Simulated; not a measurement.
# SiNi (Pmmn): a series of runs

Runs on SiNi. Level: BLYP. Tasks: single point, equation of state.

Everything below comes from runs of the program. Logs are shortened: lines on timing, memory, paths and dates and some standing lists are left out, and cuts for length are marked.

### 1 Starting point

The structure is orthorhombic, space group Pmmn (No. 59). The conventional cell has a = 2.943 Å, b = 3.280 Å, c = 4.677 Å, α = 90.00°, β = 90.00°, γ = 90.00°. Ni (site symmetry mm2) has 6 Si at 2.34 to 2.37 Å and 4 Ni at 2.65 Å as nearest neighbours. Around Si (site symmetry mm2) lie 6 Ni at 2.34 to 2.37 Å and 4 Si at 2.65 Å.

The cell is a database's computed one.

### 2 Single point, BLYP, collinear spin, ferromagnetic start, 10.61 Å³/atom (volume scaled by 0.94)

The input, input.yaml:

```yaml
crystal:
  lattice:
    - [2.8826972597, 0.0, 0.0]
    - [0.0, 3.213361331, 0.0]
    - [0.0, 0.0, 4.5819618704]
  atoms:
    - { symbol: Ni, position: [0.5, 0.5, 0.34249559], spin: 1.0 }
    - { symbol: Ni, position: [0.0, 0.0, 0.65750441], spin: 1.0 }
    - { symbol: Si, position: [0.5, 0.5, 0.84314316] }
    - { symbol: Si, position: [0.0, 0.0, 0.15685684] }
hamiltonian:
  xc: blyp
  pseudopotentials: { kind: paw }
magnetization:
  spin_polarized: true
kpoints:
  mp_grid: { grid: [9, 8, 6] }
scf:
  occupations: { method: fermi_dirac, width: 0.05 }
output:
  forces: true
  stress: true
  eigenvalues: true
  write_density: true
  write_potential: true
  elf: true
  volumetric_format: npy
```

Potentials or basis: built-in PAW.

Launch:

```
$ dft run input.yaml --threads 2 --pin off --max-ram 5632MiB --backend cpu --events-out ev --progress --plain --runs-dir out
```

The program printed:

```text
Warning: RAYON_NUM_THREADS=2 ignored (pool sized by the plan → 2); use --threads N
Engine: dft, aarch64-unknown-linux-gnu
Pseudopotentials: kind: paw
Pseudopotential: Ni, paw, valence charge 18, recommended cutoff 420 eV (normal), Ni.paw
Pseudopotential: Si, paw, valence charge 4, recommended cutoff 420 eV (normal), Si.paw
Functional definition: BLYP
  parameter beta = 0.0042
  parameter a = 0.04918
  parameter b = 0.132
  parameter c = 0.2533
  parameter d = 0.349
  exchange = b88_x(beta = beta)
  correlation = lyp_c(a = a, b = b, c = c, d = d)
Crystal: 4 atoms, lattice volume = 42.443 Å³
Basis set: ecut = 420 eV, 825 PW (Γ), exchange–correlation on 40×48×64 points (8 copies of the dense FFT grid, shifted against one another)
Bands: 28, of which v1, the nominal top of the filled ones, is band 22 counted from 1 (21 counted from 0)
Symmetry: 8 space group operations
Space group: Pmmn (ITA 59), of the structure as read, at distance tolerance 3.5e-5 Å
Magnetic group: BNS 59.405 (UNI 503), of the structure as read, at distance tolerance 3.5e-5 Å
k-points: 100 of 432
Non-local potential: Ni, projectors of the file, l = 0: 3, l = 1: 2, l = 2: 3, l = 3: 1
Non-local potential: Si, projectors of the file, l = 0: 2, l = 1: 2, l = 2: 2
PAW form: soft (Blöchl's): semilocal exchange-correlation on the pseudo side does not see the compensation charge
PAW frozen core: Ni, regenerated for the run's functional, and the local potential with it (the file was generated under x = pbe(κ = 0.804, μ = 0.2195149727645171), c = pbe(β = 0.06672455060314922))
PAW frozen core: Si, regenerated for the run's functional, and the local potential with it (the file was generated under x = pbe(κ = 0.804, μ = 0.2195149727645171), c = pbe(β = 0.06672455060314922))
PAW one-centre angular grid: Ni, 590 points (default); XC on 64 Gauss nodes
PAW one-centre angular grid: Si, 110 points (default); XC on 64 Gauss nodes
Initial density: superposition of atomic densities (chi_scale 0.1, normalization cell)
Starting moments: Σ|m| = 2 μB on 2 of 4 sites
Initial wavefunctions: pseudopotential atomic-orbital guess
Functional: x = b88, c = lyp
SCF iter   1: F=—  HF=-12972.293230 eV  |F-HF|=—  |Δ(HF+E_count)|=         —  Δρ=1.28e-1 (↑1.28e-1 ↓6.64e-2)  dr2=1.59e0  dr2_m=3.39e0  M=0.064 μB ∫|m|=0.238 μB  β_m=0.30  ethr=3.10e-3  ⟨swp⟩=5.6  Hψ=22132  notcnv=0
Mixer restart at iter 1: flushing history
preconditioner: auto → Kerker (q_TF=auto, 2.745 Å⁻¹)  [metal: Δε(μ)=0.051 eV  Ē_g=8.215 eV  σ=0.050 eV  W_gap=0.24  n_scr=16 (ndim 8)  ℏωp=30.2 eV  f_vac=0.000  D(μ)=0.83/eV (n_scr^D=2)]
spin=Collinear: Kerker preconditioning applied to the charge; magnetization (m = ρ↑ − ρ↓) channel mixes plain (no charge-response kernel on spin).
SCF iter   2: F=—  HF=-12972.064535 eV  |F-HF|=—  |Δ(HF+E_count)|=   2.29e-1  Δρ=8.80e-2 (↑5.15e-2 ↓8.80e-2)  dr2=7.69e-1  dr2_m=1.78e0  M=0.058 μB ∫|m|=0.177 μB  β_m=0.48  ethr=3.10e-3  ⟨swp⟩=2.6  Hψ=10295  notcnv=0  defer=166
SCF iter   3: F=—  HF=-12974.291890 eV  |F-HF|=—  |Δ(HF+E_count)|=    2.23e0  Δρ=5.08e-2 (↑3.03e-2 ↓5.08e-2)  dr2=4.52e-1  dr2_m=5.90e-1  M=0.031 μB ∫|m|=0.109 μB  β_m=0.74  ethr=1.75e-3  ⟨swp⟩=2.5  Hψ=9137  notcnv=0  defer=165
SCF iter   4: F=—  HF=-12975.856600 eV  |F-HF|=—  |Δ(HF+E_count)|=    1.56e0  Δρ=2.76e-2 (↑2.46e-2 ↓2.76e-2)  dr2=1.03e0  dr2_m=9.07e-4  M=0.001 μB ∫|m|=0.013 μB  β_m=0.73  ethr=1.03e-3  ⟨swp⟩=2.6  Hψ=9440  notcnv=0  defer=196
SCF iter   5: F=—  HF=-12975.694666 eV  |F-HF|=—  |Δ(HF+E_count)|=   1.62e-1  Δρ=6.09e-3 (↑6.05e-3 ↓6.09e-3)  dr2=2.83e-2  dr2_m=4.69e-6  M=-0.000 μB ∫|m|=0.002 μB  β_m=0.86  ethr=1.03e-3  ⟨swp⟩=2.9  Hψ=9463  notcnv=0  defer=196
SCF iter   6: F=—  HF=-12975.702713 eV  |F-HF|=—  |Δ(HF+E_count)|=   8.05e-3  Δρ=1.44e-3 (↑1.05e-3 ↓1.44e-3)  dr2=2.83e-3  dr2_m=2.21e-5  M=0.000 μB ∫|m|=0.001 μB  β_m=0.86  ethr=6.43e-5  ⟨swp⟩=2.0  Hψ=10339  notcnv=0  defer=196
SCF iter   7: F=—  HF=-12975.702184 eV  |F-HF|=—  |Δ(HF+E_count)|=   5.29e-4  Δρ=1.70e-4 (↑1.70e-4 ↓1.48e-4)  dr2=4.25e-5  dr2_m=5.22e-7  M=0.000 μB ∫|m|=0.000 μB  β_m=0.93  ethr=6.44e-6  ⟨swp⟩=1.6  Hψ=7041  notcnv=0  defer=196
SCF iter   8: F=—  HF=-12975.702229 eV  |F-HF|=—  |Δ(HF+E_count)|=   4.50e-5  Δρ=7.32e-5 (↑7.32e-5 ↓6.67e-5)  dr2=6.39e-6  dr2_m=1.74e-8  M=0.000 μB ∫|m|=0.000 μB  β_m=0.97  ethr=9.66e-8  ⟨swp⟩=2.0  Hψ=8444  notcnv=0  defer=196
SCF iter   9: F=—  HF=-12975.702232 eV  |F-HF|=—  |Δ(HF+E_count)|=   2.65e-6  Δρ=1.95e-5 (↑1.78e-5 ↓1.95e-5)  dr2=5.83e-7  dr2_m=5.54e-10  M=0.000 μB ∫|m|=0.000 μB  β_m=0.98  ethr=1.45e-8  ⟨swp⟩=2.0  Hψ=8434  notcnv=0  defer=196
SCF iter  10: F=—  HF=-12975.702232 eV  |F-HF|=—  |Δ(HF+E_count)|=   8.86e-9  Δρ=1.31e-5 (↑1.29e-5 ↓1.31e-5)  dr2=2.33e-7  dr2_m=5.27e-12  M=-0.000 μB ∫|m|=0.000 μB  β_m=0.99  ethr=1.33e-9  ⟨swp⟩=1.2  Hψ=6012  notcnv=0  defer=196
SCF iter  11: F=—  HF=-12975.702232 eV  |F-HF|=—  |Δ(HF+E_count)|=   1.75e-8  Δρ=3.95e-6 (↑3.95e-6 ↓3.84e-6)  dr2=1.89e-8  dr2_m=1.66e-12  M=-0.000 μB ∫|m|=0.000 μB  β_m=0.82  ethr=5.29e-10  ⟨swp⟩=1.6  Hψ=6572  notcnv=0  defer=196
SCF iter  12: F=-12975.702232 eV  HF=-12975.702232 eV  |F-HF|=1.78e-9  |Δ(HF+E_count)|=   2.39e-9  Δρ=1.23e-6 (↑1.15e-6 ↓1.23e-6)  dr2=1.87e-9  dr2_m=9.54e-13  M=-0.000 μB ∫|m|=0.000 μB  ethr=4.30e-11  ⟨swp⟩=9.2  Hψ=35648  notcnv=0
SCF 1 converged in 12 iterations: F = -12975.702232 eV  dr2 = 1.87e-9
WARN: the starting moments were not kept: the SCF closed with an absolute magnetisation of 8.6e-7 μB, where they sum to 2 μB in size (2 sites). That is at most 0.1 of that sum. Measured as dr2_m measures the in/out step, that magnetisation stands 3.6e-13 eV from none, at or under the dr2_threshold of 1.0e-7 eV: it is no larger than a step whose dr2_m would equal this threshold. The system may hold no moment; this SCF shows only that its start led to no more than that. To try another start: raise the starting moments (crystal.atoms[].spin, magnetization.per_species, magnetization.initial_magnetization, or on a non-collinear deck that types none of these the spinor_matrix: blocks that start its atoms; where the total moment is fixed, keep their sum and leave initial_magnetization as it is; typed ones take the place of any that the run laid by itself, positive ones on a crystal's lanthanoids without a Hubbard term where scf.initial_density.shell_occupations: [] is typed) or, if the notice of its spin-set hold's release reads "site moments contracting" or "site moments show no strong build", lengthen the hold (scf.mixing.spin_hold: { on: { confirm: 4 } }). Each may lead to a state that holds a moment. A second SCF, from the converged charge density, with the starting moments and any scf.initial_density.shell_occupations laid on it anew, would have followed, and was not run: the deck does not ask for one (magnetization.retry_lost_moments is false, the default). To let it run, set magnetization.retry_lost_moments: true and run the deck again, where that key's refused combinations let it; where memory then withholds it, that run's warning says so.
SCF converged after 12 iterations
Magnetization: -0.0000 μB (22.0000 up, 22.0000 down)
Absolute magnetization: 0.0000 μB (∫|ρ↑−ρ↓|, with the PAW one-centre terms)
Spin contamination: 0.0000 ħ² per cell (⟨S²⟩ above its minimum at these occupations)
Per-site moments (μB) at R_I (Å): [(-1.710394658738964e-7, 0.943805690087529), (-1.710394663207782e-7, 0.9438056900875288), (-3.137053377514194e-8, 0.943805690087529), (-3.1370533255948485e-8, 0.9438056900875288)]
Free energy (F): -12975.702232 eV
Harris-Foulkes:  -12975.702232 eV  (|F-HF|=1.78e-9)
Internal energy: -12975.694744 eV  (E = F + TS)
E sigma→0 (E₀):  -12975.698488 eV
Entropy (-TS):   -0.007488 eV (-1.872 meV/atom)
Fermi energy:    18.130793 eV
--- Per-component energies (eV) ---
  E_band       = -522.314529
  E_kinetic    = 668.350511
  E_local      = -8691.474032  (includes V_loc(G=0)·N_el)
  E_nonlocal   = 1315.577372
  E_hartree    = 3779.140541
  E_xc         = -282.280980
  E_vxc        = -315.334496  (∫ρ·V_xc dr)
  E_paw        = -4318.812177  (= ΣΔE_a)
  E_vpaw       = -1057.721152  (= ΣTr[D̂ρ^β])
  E_aug_tail   = 0.000881  (compensation charges beyond the density's cutoff)
  E_ewald      = -5446.233430
  E_core_change = 0.036570  (= ΣΔE_core)
  E_smearing   = -0.007488  (= −TS)
  E_closure    = 0.000000  (closes the sum)
  Σ components = -12975.702232   (vs F -12975.702232, Δ=0.00e0)
--- Forces (eV/Å), atoms counted from 1 ---
  atom   1  Ni     0.00000000     0.00000000     0.03672502
  atom   2  Ni     0.00000000     0.00000000    -0.03672502
  atom   3  Si     0.00000000     0.00000000     0.00358410
  atom   4  Si     0.00000000     0.00000000    -0.00358410
  max |Σ_I F_I| component: 6.94e-18 eV/Å
--- Stress (GPa, compression-positive) ---
       31.111747       0.000000       0.000000
        0.000000      31.406554       0.000000
        0.000000       0.000000      30.909504
  P = ⅓ Tr σ = 31.1426 GPa (311.426 kbar)
--- Band table (eV; the first three rows and the last of 200) ---
  k-point 0 ↑: bands = ["-85.9581", "-85.9451", "-46.5973", "-46.5607", "-46.4789", "-46.4297", "-46.3746", "-46.3375", "3.4183", "9.4082", "11.1075", "13.3938", "13.9504", "14.7937", "14.9135", "15.0283", "15.0418", "15.1236", "15.5207", "15.8658", "15.8892", "16.6481", "19.3874", "21.1086", "23.5234", "23.9809", "25.7059", "26.1899"]
  k-point 1 ↑: bands = ["-85.9581", "-85.9451", "-46.5972", "-46.5610", "-46.4789", "-46.4297", "-46.3746", "-46.3375", "3.5750", "8.5829", "11.5404", "13.4550", "13.9040", "14.8089", "14.9256", "14.9563", "14.9706", "15.1246", "15.4235", "15.8522", "16.5359", "17.1135", "19.7018", "21.0180", "22.5846", "23.9160", "24.9714", "25.3171"]
  k-point 2 ↑: bands = ["-85.9580", "-85.9451", "-46.5970", "-46.5616", "-46.4788", "-46.4298", "-46.3745", "-46.3375", "3.9746", "7.3773", "11.9584", "13.5834", "13.8045", "14.7653", "14.8156", "14.8570", "14.9510", "15.0883", "15.2297", "15.8240", "18.1480", "18.4123", "20.4959", "20.8396", "21.0409", "23.6163", "23.6459", "23.8890"]
  k-point 99 ↓: bands = ["-85.9500", "-85.9500", "-46.5773", "-46.5773", "-46.4665", "-46.4665", "-46.3690", "-46.3690", "10.0308", "10.0308", "11.1269", "11.1269", "12.8271", "12.8271", "14.0780", "14.0780", "15.0218", "15.0218", "15.7411", "15.7411", "16.4542", "16.4542", "17.7255", "17.7255", "19.4593", "19.4593", "26.2395", "26.2395"]
```

Wall time 12 s (2 threads of Arm Neoverse V1, shared host); peak memory 0.5 GiB.

What came out:

- Free energy: -12975.7022 eV
- Pressure: 31.1 GPa
- Largest force: 0.037 eV/Å
- Band gap on the k mesh: none (metal or under the smearing width)
- Net moment: 0.00 μB per cell
- Absolute moment: 0.00 μB per cell

Caveat: the PAW data sets come from PBE, with cores solved anew for the run's functional, which leaves a small shift of forces and pressure; the starting moments weren't kept.

### 3 Single point, BLYP, collinear spin, ferromagnetic start, 10.84 Å³/atom (volume scaled by 0.96)

input.yaml: that of step 2 with these lines changed.

```diff
@@ -2,5 +2,5 @@
   lattice:
-    - [2.8826972597, 0.0, 0.0]
-    - [0.0, 3.213361331, 0.0]
-    - [0.0, 0.0, 4.5819618704]
+    - [2.9029986135, 0.0, 0.0]
+    - [0.0, 3.2359913818, 0.0]
+    - [0.0, 0.0, 4.6142302706]
   atoms:
@@ -23,5 +23 @@
   eigenvalues: true
-  write_density: true
-  write_potential: true
-  elf: true
-  volumetric_format: npy
```

Potentials or basis: built-in PAW.

Launch:

```
$ dft run input.yaml --threads 2 --pin off --max-ram 5632MiB --backend cpu --events-out ev --progress --plain --runs-dir out
```

Wall time 11 s (2 threads of Arm Neoverse V1, shared host); peak memory 0.49 GiB.

Results (log left out):

```
Free energy            : -12975.8612 eV
Pressure               : 25.4 GPa
Largest force          : 0.048 eV/Å
Band gap on the k mesh : none (metal or under the smearing width)
Net moment             : 0.00 μB per cell
Absolute moment        : 0.00 μB per cell
```

Caveat: the PAW data sets come from PBE, with cores solved anew for the run's functional, which leaves a small shift of forces and pressure; the starting moments weren't kept.

### 4 Single point, BLYP, collinear spin, ferromagnetic start, 11.06 Å³/atom (volume scaled by 0.98)

input.yaml: that of step 3 with these lines changed.

```diff
@@ -2,5 +2,5 @@
   lattice:
-    - [2.9029986135, 0.0, 0.0]
-    - [0.0, 3.2359913818, 0.0]
-    - [0.0, 0.0, 4.6142302706]
+    - [2.9230199262, 0.0, 0.0]
+    - [0.0, 3.258309269, 0.0]
+    - [0.0, 0.0, 4.646053554]
   atoms:
```

Launch:

```
$ dft run input.yaml --threads 2 --pin off --max-ram 5632MiB --backend cpu --events-out ev --progress --plain --runs-dir out
```

Wall time 11 s (2 threads of Arm Neoverse V1, shared host); peak memory 0.5 GiB.

It converged, with:

- Free energy: -12975.9895 eV
- Pressure: 20.2 GPa
- Largest force: 0.096 eV/Å
- Band gap on the k mesh: none (metal or under the smearing width)
- Net moment: 0.00 μB per cell
- Absolute moment: 0.00 μB per cell

Caveat: the PAW data sets come from PBE, with cores solved anew for the run's functional, which leaves a small shift of forces and pressure; the starting moments weren't kept.

### 5 Single point, BLYP, collinear spin, ferromagnetic start, 11.29 Å³/atom

input.yaml: that of step 4 with these lines changed.

```diff
@@ -2,5 +2,5 @@
   lattice:
-    - [2.9230199262, 0.0, 0.0]
-    - [0.0, 3.258309269, 0.0]
-    - [0.0, 0.0, 4.646053554]
+    - [2.94277066, 0.0, 0.0]
+    - [0.0, 3.28032554, 0.0]
+    - [0.0, 0.0, 4.67744676]
   atoms:
```

Launch:

```
$ dft run input.yaml --threads 2 --pin off --max-ram 5632MiB --backend cpu --events-out ev --progress --plain --runs-dir out
```

It took 11 s on 2 threads of Arm Neoverse V1, shared host; peak memory 0.5 GiB.

The run converged. Its results:

```
Free energy            : -12976.0900 eV
Pressure               : 15.6 GPa
Largest force          : 0.140 eV/Å
Band gap on the k mesh : none (metal or under the smearing width)
Net moment             : 0.00 μB per cell
Absolute moment        : 0.00 μB per cell
```

Caveat: the PAW data sets come from PBE, with cores solved anew for the run's functional, which leaves a small shift of forces and pressure; the starting moments weren't kept.

### 6 Single point, BLYP, collinear spin, ferromagnetic start, 11.51 Å³/atom (volume scaled by 1.02)

input.yaml: that of step 5 with these lines changed.

```diff
@@ -2,5 +2,5 @@
   lattice:
-    - [2.94277066, 0.0, 0.0]
-    - [0.0, 3.28032554, 0.0]
-    - [0.0, 0.0, 4.67744676]
+    - [2.9622597754, 0.0, 0.0]
+    - [0.0, 3.3020501833, 0.0]
+    - [0.0, 0.0, 4.7084241314]
   atoms:
@@ -23 +23,5 @@
   eigenvalues: true
+  write_density: true
+  write_potential: true
+  elf: true
+  volumetric_format: npy
```

Potentials or basis: built-in PAW.

Launch:

```
$ dft run input.yaml --threads 2 --pin off --max-ram 5632MiB --backend cpu --events-out ev --progress --plain --runs-dir out
```

Run time: 13 s. Hardware: 2 threads of Arm Neoverse V1, shared host; peak memory 0.49 GiB.

Results (log left out):

```yaml
Free_energy: -12976.1658 eV
Pressure: 11.4 GPa
Largest_force: 0.187 eV/Å
Band_gap_on_the_k_mesh: none (metal or under the smearing width)
Net_moment: 0.00 μB per cell
Absolute_moment: 0.00 μB per cell
```

Caveat: the PAW data sets come from PBE, with cores solved anew for the run's functional, which leaves a small shift of forces and pressure; the starting moments weren't kept.

### 7 Single point, BLYP, collinear spin, ferromagnetic start, 11.74 Å³/atom (volume scaled by 1.04)

input.yaml: that of step 6 with these lines changed.

```diff
@@ -2,5 +2,5 @@
   lattice:
-    - [2.9622597754, 0.0, 0.0]
-    - [0.0, 3.3020501833, 0.0]
-    - [0.0, 0.0, 4.7084241314]
+    - [2.9814957675, 0.0, 0.0]
+    - [0.0, 3.3234926684, 0.0]
+    - [0.0, 0.0, 4.7389991708]
   atoms:
```

Launch:

```
$ dft run input.yaml --threads 2 --pin off --max-ram 5632MiB --backend cpu --events-out ev --progress --plain --runs-dir out
```

Wall time 13 s (2 threads of Arm Neoverse V1, shared host); peak memory 0.49 GiB.

The run converged. Its results:

```yaml
Free_energy: -12976.2193 eV
Pressure: 7.6 GPa
Largest_force: 0.233 eV/Å
Band_gap_on_the_k_mesh: none (metal or under the smearing width)
Net_moment: 0.00 μB per cell
Absolute_moment: 0.00 μB per cell
```

Caveat: the PAW data sets come from PBE, with cores solved anew for the run's functional, which leaves a small shift of forces and pressure; the starting moments weren't kept.

### 8 Single point, BLYP, collinear spin, ferromagnetic start, 11.97 Å³/atom (volume scaled by 1.06)

input.yaml: that of step 7 with these lines changed.

```diff
@@ -2,5 +2,5 @@
   lattice:
-    - [2.9814957675, 0.0, 0.0]
-    - [0.0, 3.3234926684, 0.0]
-    - [0.0, 0.0, 4.7389991708]
+    - [3.0004866984, 0.0, 0.0]
+    - [0.0, 3.3446619823, 0.0]
+    - [0.0, 0.0, 4.7691846927]
   atoms:
```

Launch:

```
$ dft run input.yaml --threads 2 --pin off --max-ram 5632MiB --backend cpu --events-out ev --progress --plain --runs-dir out
```

Run time: 14 s. Hardware: 2 threads of Arm Neoverse V1, shared host; peak memory 0.49 GiB.

It converged, with:

```yaml
Free_energy: -12976.2527 eV
Pressure: 4.3 GPa
Largest_force: 0.276 eV/Å
Band_gap_on_the_k_mesh: none (metal or under the smearing width)
Net_moment: 0.00 μB per cell
Absolute_moment: 0.00 μB per cell
```

Caveat: the PAW data sets come from PBE, with cores solved anew for the run's functional, which leaves a small shift of forces and pressure; the starting moments weren't kept.

### 9 Equation of state, BLYP, collinear spin, ferromagnetic start

Potentials or basis: built-in PAW.

This step only gathers the single runs of the series.

What came out:

```
Equilibrium volume                        : 12.29 Å³/atom (rough: see the caveat)
Bulk modulus at fixed shape and positions : 149 GPa (rough)
```

Energy against volume, from the lowest point:
```csv
volume (Å³/atom),energy (meV/atom)
10.611,137.62
10.837,97.87
11.062,65.82
11.288,40.67
11.514,21.73
11.740,8.36
11.965,0.00
```

Caveat: the potentials were made for another functional, which shifts forces and pressure; the minimum lies near or beyond the end of the volumes run; the cell was scaled at fixed shape and fractional positions, which overstates the stiffness of a crystal with free parameters, most of all of layers and chains.
